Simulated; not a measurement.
NiI2: the effect of functional

Crystal: NiI2.

```
I Ni
1.0
     1.91970    1.10834    6.45621
    -1.91970    1.10834    6.45621
     0.00000   -2.21668    6.45621
I Ni
2 1
Direct
  0.75000 0.75000 0.75000
  0.25000 0.25000 0.25000
  0.00000 0.00000 0.00000
```

The cell isn't the ideal one: volume scaled by 0.96.

Alike in all runs:

```yaml
Program: an electronic-structure code
Task: single point
Potentials_or_basis: all-electron LAPW, scalar-relativistic
Cutoff: 232 eV (chosen from the basis error)
Basis_error_allowed: 0.002 eV/atom
k_mesh: 8 × 8 × 8
Occupations: fermi-dirac, width 0.05 eV
Spin: collinear spin, ferromagnetic start
Starting_moments: "[0.0, 0.0, 1.0] μB"
```

| functional | gap on the mesh (eV) | pressure (GPa) | moment (μB) | largest force (eV/Å) |
| --- | --- | --- | --- | --- |
| LDA | ? | ? | ? | ? |
| PBEsol | none | -2.0 | 1.86 | 0.87 |
| r2SCAN | 0.69 | 2.2 | 2.00 | 0.59 |

Question: What does the run with functional LDA give?

Answer: gap on the mesh none; pressure -4.6 GPa; moment 1.60 μB; largest force 1.04 eV/Å.

Caveats: semilocal functionals often make such compounds metallic where correlation or magnetic order opens a gap, which also shifts bond lengths (some runs); forces of over 1 eV/Å show positions far from the minimum, so gaps and moduli don't describe the material at rest (some runs); spin-orbit coupling is left out, which moves the levels of the heavy elements (some runs).

A k mesh can miss the band edges.

A gap of «none» marks a metal or a gap under the smearing width.

Wall time of the runs with 3 atoms in the input: PBEsol single point, 27 s; LDA single point, 27 s; r2SCAN single point, 33 s. They ran on 4 threads of AMD EPYC 7R43 (Zen 3). Launch command: `dft run input.yaml --threads 4 --pin off --max-ram 12288MiB --backend cpu --events-out ev --progress --plain --runs-dir out`. Each time covers all that its run computed. The hosts were shared, and the program was a development build.
